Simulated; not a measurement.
An input for MnHg

The cell (2 atoms) is MnHg as an experimental structure (space group Pm-3m). Source: COD entry 1522376; the sample's temperature and pressure aren't taken into account, and it need not be the stable phase.

Computed with DFT, PBE, PAW, plane waves, scalar-relativistic in a development build ahead of 0.2.0.

```yaml
crystal:
  lattice:
    - [3.315, 0.0, 0.0]
    - [0.0, 3.315, 0.0]
    - [0.0, 0.0, 3.315]
  atoms:
    - { symbol: Mn, position: [0.5, 0.5, 0.5], spin: 4.5 }
    - { symbol: Hg, position: [0.0, 0.0, 0.0] }
magnetization:
  spin_polarized: true
hamiltonian:
  xc: pbe
  pseudopotentials: { kind: paw }
basis:
  ecutwfc: 420
kpoints:
  mp_grid: { grid: [9, 9, 9] }
scf:
  occupations: { method: fermi_dirac, width: 0.1 }
  lower_state_search: "off"
  n_extra_bands: 1
  max_iter: 80
output:
  forces: true
  stress: true
```

With one magnetic atom in the cell its copies can only be parallel; orders in a larger cell may lie lower. Only one magnetic start was run, with no search, so the state need not be the lowest.

Launched as:
```sh
dft run input.yaml --threads 2 --pin off --max-ram 5120MiB --backend cpu --events-out ev --progress --plain --runs-dir out
```

Machine: 2 threads of Arm Neoverse V1 (shared host).

Question: Does the program run this input?

Answer: No, it refuses it: inconsistent input (scf.n_extra_bands): n_bands = 19 cannot host the net starting moment |Σ_I m_I| = 4.5000 μB: with N_el = 35 the majority spin channel must hold (N_el + |M|)/2 = 19.7500 electrons at no more than one per band — at least 20 bands (19 bands cap the reachable moment at 2·n_bands − N_el = 3.0000 μB) [...]

Question: What has to change?

Answer: The setting at fault is “1 band beyond the filled ones”: with Fermi–Dirac smearing of 0.1 eV and the automatic number of bands the same cell converges in 10 iterations, spin-polarised, site moments Mn1 3.84 μB, total 3.85 μB per cell, no gap on the k-mesh. Changes that cure it: 12 bands beyond the filled ones (10 iterations).
